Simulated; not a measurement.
MgGeP2: Mg-25 NMR of the central transition

Cell: a computed structure from the Materials Project (it need not be an observed phase), taken as it stands.

```yaml
crystal:
  lattice:
    - [-2.87964, 2.87964, 5.31203]
    - [2.87964, -2.87964, 5.31203]
    - [2.87964, 2.87964, -5.31203]
  atoms:
    - { symbol: Mg, position: [0.50000, 0.50000, 0.00000] }
    - { symbol: Mg, position: [0.25000, 0.75000, 0.50000] }
    - { symbol: Ge, position: [0.00000, 0.00000, 0.00000] }
    - { symbol: Ge, position: [0.75000, 0.25000, 0.50000] }
    - { symbol: P, position: [0.87500, 0.90544, 0.53044] }
    - { symbol: P, position: [0.37500, 0.34456, 0.46956] }
    - { symbol: P, position: [0.09456, 0.62500, 0.96956] }
    - { symbol: P, position: [0.65544, 0.12500, 0.03044] }
```

Sites (sets of like atoms) are named by element and the number of their first atom in this list.

Method: Kohn–Sham DFT, PBE, plane waves and PAW, scalar-relativistic, 420 eV cutoff, Γ-centred 7×7×7 k-points, Fermi–Dirac smearing 0.02 eV.

Mg-25 has I = 5/2 and Q = 199.4 mb (Pyykkö 2018); at 28.2 T its Larmor frequency is ν₀ = 73.6 MHz. Only the quadrupole interaction is simulated: positions count from each site's isotropic chemical shift, and J coupling is left out, as are shift anisotropy and dipolar coupling, which fast spinning averages.

Q: Simulate the second-order pattern (fast magic-angle spinning, Gaussian broadening 0.2 kHz) of site Mg (4 P at 2.54 Å).

A: The calculation gives C_Q = 5.01 MHz and η = 0.00, so ν_Q = 0.752 MHz and the centre of gravity lies at -27.8 ppm (-2.05 kHz).

| offset (kHz) | height |
| --- | --- |
| -5.325 | 0 |
| -5.168 | 1 |
| -5.011 | 4 |
| -4.855 | 5 |
| -4.698 | 5 |
| -4.541 | 5 |
| -4.384 | 5 |
| -4.227 | 6 |
| -4.071 | 6 |
| -3.914 | 6 |
| -3.757 | 6 |
| -3.600 | 6 |
| -3.443 | 8 |
| -3.287 | 36 |
| -3.130 | 79 |
| -2.973 | 59 |
| -2.816 | 46 |
| -2.659 | 41 |
| -2.503 | 38 |
| -2.346 | 37 |
| -2.189 | 36 |
| -2.032 | 36 |
| -1.875 | 37 |
| -1.718 | 38 |
| -1.562 | 40 |
| -1.405 | 43 |
| -1.248 | 48 |
| -1.091 | 56 |
| -0.934 | 79 |
| -0.778 | 100 |
| -0.621 | 30 |
| -0.464 | 1 |

An axis of threefold or higher order runs through Mg, so V_zz lies along it and η is zero.

Run time: the run behind this (8 atoms in its input) took 73 s of wall time on one thread of Arm Neoverse N1, with a peak memory of 0.53 GiB. The command was `dft run input.yaml --threads 1 --pin off --max-ram 3072MiB --backend cpu --events-out ev --progress --plain --runs-dir out`. The host was shared, and the program was a development build.
